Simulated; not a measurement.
# A point defect in Bi2Se3

All numbers below come from DFT PBE, scalar-relativistic, plane waves, PAW. Settings: 420 eV cutoff, 2×2×2 k-mesh, Gaussian smearing of 0.01 eV, collinear spin.

Host crystal, relaxed:

```yaml
crystal:
  lattice:
    - [2.09458, 1.20931, 10.50463]
    - [-2.09458, 1.20931, 10.50463]
    - [0.00000, -2.41862, 10.50463]
  atoms:
    - { symbol: Bi, position: [0.39525, 0.39525, 0.39525] }
    - { symbol: Bi, position: [0.60475, 0.60475, 0.60475] }
    - { symbol: Se, position: [0.00000, 0.00000, 0.00000] }
    - { symbol: Se, position: [0.22185, 0.22185, 0.22185] }
    - { symbol: Se, position: [0.77815, 0.77815, 0.77815] }
```

Supercell of 35 atoms, rows in host cell vectors: 2 -3 1; -1 -2 3; 0 -2 1. Atoms relax at the host's cell from a start displaced at random by 0.06 Å near the defect, so other minima may exist. The cell is small, so energies carry finite-size errors of tenths of an eV. The host's Kohn–Sham gap is 0.70 eV. Atoms are taken from and returned to the elements' standard states.

Spin-orbit coupling is left out, which matters for the bands and energies of heavy elements. The starting moments were lost, and the run ended without a moment.

The defect is an interstitial at (0.295, 0.295, 0.318) of the host cell.

```json
{"charge": "0", "E_f at the valence band top (eV)": "-0.50", "moment (μB)": "0.01", "largest move (Å)": "0.37", "atoms near the site": "3 Se at 2.51 Å, 1 Se at 2.71 Å, 4 Bi at 2.97 Å"}
```

**Question.** Which element is it? Judge by the nearest distance in charge 0 and covalent radii.
A. Li
B. B
C. F
D. Si
E. Y

**Answer.** A. The nearest neighbour is Se at 2.51 Å, and the summed covalent radii with Se are 2.04 Å for B, 1.77 Å for F, 2.48 Å for Li, 2.31 Å for Si, 3.10 Å for Y, so Li fits best. Bonds can miss such sums by a tenth of an ångström or more.

Cost: 5 of the runs behind this needed 3.3 s to 16 min of wall time each (median 23 s), on 1 to 4 threads of AMD EPYC (Zen 3) or AMD EPYC 7R43 (Zen 3), where recorded. For example: PBE single point (35 atoms), 75 s on 4 threads; PBE relaxation (36 atoms), 16 min on 4 threads. Launch command of the longest: `dft run input.yaml --threads 4 --pin off --max-ram 10240MiB --backend cpu --events-out ev --progress --plain --runs-dir out`. This isn't a like-for-like benchmark. Some machines were shared, and the program was a development build.
